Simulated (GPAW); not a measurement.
MgAl2C2:

```xyz
5
Lattice="3.3770 0.0000 0.0000 -1.6885 2.9246 0.0000 0.0000 0.0000 5.8170" Properties=species:S:1:pos:R:3 pbc="T T T"
Al    1.6885    0.9749    3.6222
Al    0.0000    1.9497    2.1948
Mg    0.0000    0.0000    0.0000
C     1.6885    0.9749    1.5438
C     0.0000    1.9497    4.2732
```

Base run:

| Property | Result |
| --- | --- |
| Program | GPAW 26.7.0 |
| Functional | BLYP |
| Potentials or basis | PAW data sets generated in the run's folder for this functional |
| Cutoff | 800 eV |
| Basis | pw |
| k mesh | 7 × 7 × 4 |
| Occupations | fermi-dirac, width 0.05 eV |
| Spin | no spin polarisation |

Its results: band gap on the k mesh 1.95 eV, indirect (least direct gap 2.84 eV); pressure 5.2 GPa; largest force 3.155 eV/Å.

Q: The run is repeated on the same cell with these changes: functional from BLYP to PBEsol. What comes out?

A: Band gap on the k mesh 1.58 eV, indirect (least direct gap 2.49 eV); pressure 1.1 GPa; largest force 3.073 eV/Å.

PBEsol binds more tightly than BLYP, so the same cell stands under less pressure.

Caveats: forces of over 1 eV/Å show positions far from the minimum, so gaps and moduli don't describe the material at rest.

A k mesh can miss the band edges.

Not every run made on this cell is shown here.

Wall time of the runs with 5 atoms in the input: PBEsol band structure, 1.7 min; BLYP band structure, 1.8 min. They ran on one thread of AMD EPYC 7R43 (Zen 3). This isn't a like-for-like benchmark. The hosts were shared, so the times are rough.
